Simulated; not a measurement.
## Electrostatic potentials at the O nuclei in TaHO₃

Cell: a computed structure from the Materials Project (it need not be an observed phase), atoms as given.

```cif
data_TaHO3
_symmetry_space_group_name_H-M 'I4_1/amd:1'
_symmetry_Int_Tables_number 141
_cell_length_a 7.7552
_cell_length_b 7.7552
_cell_length_c 10.2359
_cell_angle_alpha 90.000
_cell_angle_beta 90.000
_cell_angle_gamma 90.000
loop_
_atom_site_label
_atom_site_type_symbol
_atom_site_symmetry_multiplicity
_atom_site_Wyckoff_symbol
_atom_site_fract_x
_atom_site_fract_y
_atom_site_fract_z
Ta Ta 8 c 0.7500 0.5000 0.3750
H H 8 e 0.0000 0.0000 0.6989
O9 O 8 e 0.0000 0.0000 0.7939
O10 O 16 g 0.6753 0.3247 0.5000
```

One atom of each set is listed; the run and its k-mesh use a cell of 20 atoms with edges of 7.50, 7.50, 7.50 Å.

Computed with an electronic-structure code: DFT, PBE, plane waves and PAW, scalar-relativistic, 420 eV cutoff, Γ-centred 4×4×4 k-points, Fermi–Dirac smearing 0.02 eV.

The potential at a nucleus is that of all electrons and the other nuclei. A higher potential binds the core electrons more strongly, so differences between sites of one element are the initial-state part of core-level shifts.

**Question.** Rank the O sites by the potential at the nucleus, lowest first, and give each against the lowest.
A. O10: 2 Ta at 1.95 Å, angle 147°
B. O9: 1 H at 0.97 Å, 2 Ta at 2.11 Å

**Answer.** A (0.00 V), B (1.71 V).

Run time: the run behind this (20 atoms in its input) needed 21 s (wall time) on one thread of Intel Xeon Platinum 8488C (Sapphire Rapids). Launch command: `dft run input.yaml --threads 1 --pin off --max-ram 2560MiB --backend cpu --events-out ev --progress --plain --runs-dir out`. The host was shared, and the program was a development build.
